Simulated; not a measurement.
# AlFe3 (Fm-3m): equation of state

The task here is to estimate one member of a computed series from the others.

Method: DFT PBE, scalar-relativistic, plane waves, PAW.

## The starting structure

It takes space group Fm-3m (No. 225, cubic). The conventional cell has a = 5.739 Å, b = 5.739 Å, c = 5.739 Å, α = 90.00°, β = 90.00°, γ = 90.00°. Al (site symmetry m-3m) is surrounded by 8 Fe at 2.48 Å. Fe (site symmetry m-3m) has 8 Fe at 2.48 Å as nearest neighbours. Fe (site symmetry -43m) is surrounded by 4 Al at 2.48 Å and 4 Fe at 2.48 Å.

Coordinates:

```
CELL_PARAMETERS angstrom
0.00000 2.86929 2.86929
2.86929 0.00000 2.86929
2.86929 2.86929 0.00000
ATOMIC_POSITIONS crystal
Al 0.00000 0.00000 0.00000
Fe 0.50000 0.50000 0.50000
Fe 0.25000 0.25000 0.25000
Fe 0.75000 0.75000 0.75000
```

This cell comes from an earlier session at PBE: 11.811 Å³/atom at 0.00 GPa, on a 12×12×12 mesh.

Volume factors to run: 0.980, 1.020, 0.960, 1.040.

Set-up of the first run:

Input file input.yaml:

```yaml
crystal:
  lattice:
    - [0.0, 2.8500275149, 2.8500275149]
    - [2.8500275149, 0.0, 2.8500275149]
    - [2.8500275149, 2.8500275149, 0.0]
  atoms:
    - { symbol: Al, position: [0.0, 0.0, 0.0] }
    - { symbol: Fe, position: [0.5, 0.5, 0.5], spin: 2.64 }
    - { symbol: Fe, position: [0.25, 0.25, 0.25], spin: 2.1 }
    - { symbol: Fe, position: [0.75, 0.75, 0.75], spin: 2.1 }
basis:
  ecutwfc: 420
  ecutrho_ratio: 4
kpoints:
  mp_grid: { grid: [12, 12, 12] }
hamiltonian:
  xc: pbe
scf:
  occupations: { method: gaussian, width: 0.05 }
output:
  forces: true
  stress: true
  eigenvalues: true
  populations: true
magnetization:
  spin_polarized: true
```

Command:

```sh
$ dft run input.yaml --threads 4 --pin off --max-ram 10240MiB --backend cpu --events-out ev --progress --plain --runs-dir out
```

Among the steps run: At 0.980 of the relaxed volume; At 1.020 of the relaxed volume; Scaling the volume by 0.960; Scaling the volume by 1.040.

One of the session's tables, all rows but one given; the rest of the session is left out.

It belongs to the step «Energy and pressure against volume». 

| volume (Å³/atom) | energy (meV/atom) | pressure (GPa) | moment of atom 2 (μB) |
| --- | --- | --- | --- |
| 11.339 | 11.56 | 8.09 | 2.35 |
| 11.575 | ? | ? | ? |
| 11.811 | 0.00 | 0.00 | 2.40 |
| 12.047 | 2.64 | -3.44 | 2.42 |
| 12.284 | 10.16 | -6.39 | 2.43 |

**Question.** Estimate the row for volume (Å³/atom) = 11.575.

Worked estimate for «energy (meV/atom)». A straight line through the neighbours (11.339, 11.56) and (11.811, 0.00) gives 11.56 + (0.00 − 11.56) × (11.575 − 11.339) / (11.811 − 11.339) = 5.78; a parabola fitted to 3 rows on both sides gives 2.97.

**Answer.** energy (meV/atom): 2.77; pressure (GPa): 3.83; moment of atom 2 (μB): 2.38. In «energy (meV/atom)» the line misses by +3.01 and the parabola by +0.20.

To keep in mind: Warnings in the runs' records: stability check not made.

Run times: 5 of the runs behind this (inputs of 4 atoms) took 13 to 53 s of wall time each (median 14 s), on 4 threads of Intel Xeon at 2.5 GHz (Skylake/Cascade Lake). The hosts were shared, and the program was a development build.
